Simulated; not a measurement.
Input and command of a plane-wave DFT calculation:

```yaml
crystal:
  lattice:
    - [7.3394829582, 0.0, 0.0]
    - [-3.6697414791, 6.3561786924, 0.0]
    - [0.0, 0.0, 20.9562883999]
  atoms:
    - { symbol: S, position: [0.1666666667, 0.3333333333, 0.3817469891] }
    - { symbol: S, position: [0.1666666667, 0.8333333333, 0.3817469891] }
    - { symbol: S, position: [0.6666666667, 0.3333333333, 0.3817469891] }
    - { symbol: S, position: [0.6666666667, 0.8333333333, 0.3817469891] }
    - { symbol: Sn, position: [0.0, 0.0, 0.4524525476] }
    - { symbol: Sn, position: [0.0, 0.5, 0.4524525476] }
    - { symbol: Sn, position: [0.5, 0.0, 0.4524525476] }
    - { symbol: Sn, position: [0.5, 0.5, 0.4524525476] }
    - { symbol: S, position: [0.3333333333, 0.1666666667, 0.5231629682] }
    - { symbol: S, position: [0.3333333333, 0.6666666667, 0.5231629682] }
    - { symbol: S, position: [0.8333333333, 0.1666666667, 0.5231629682] }
    - { symbol: S, position: [0.8333333333, 0.6666666667, 0.5231629682] }
    - { symbol: O, position: [0.5833333333, 0.9166666667, 0.6243259204] }
    - { symbol: H, position: [0.7375340123, 0.9745638961, 0.6243259204] }
    - { symbol: H, position: [0.5232324531, 0.7621309512, 0.6243259204] }
basis:
  ecutwfc: 420
kpoints:
  mp_grid: { grid: [3, 3, 1] }
hamiltonian:
  xc: pbe
  dispersion: d3bj
scf:
  occupations: { method: gaussian, width: 0.05 }
output:
  forces: true
  eigenvalues: true
  write_density: true
  write_potential: true
  elf: true
  volumetric_format: npy
relax:
  adjacent_minimum: "off"
  f_tol: 0.04
  max_steps: 100
  constraints: [{ sites: [0, 1, 2, 3] }]
efield:
  axis: 3
  dipole_correction: true
  ramp_width: 0.04
```

```bash
dft run input.yaml --threads 2 --pin off --max-ram 6144MiB --backend cpu --events-out ev --progress --plain --runs-dir out
```

Processor: Arm Neoverse V1, 2 threads, on a host shared with other jobs.

Q: How long does it run, and how much memory does it take?

A: About 8.1 min on 2 threads of Arm Neoverse V1, on a shared host, peak memory 1.3 GiB. It solves 71 bands at 5 k points (the mesh reduced by the symmetry that the task leaves, which can be less than the crystal's) with about 19127 plane waves, in 127 SCF iterations over 20 ionic steps.
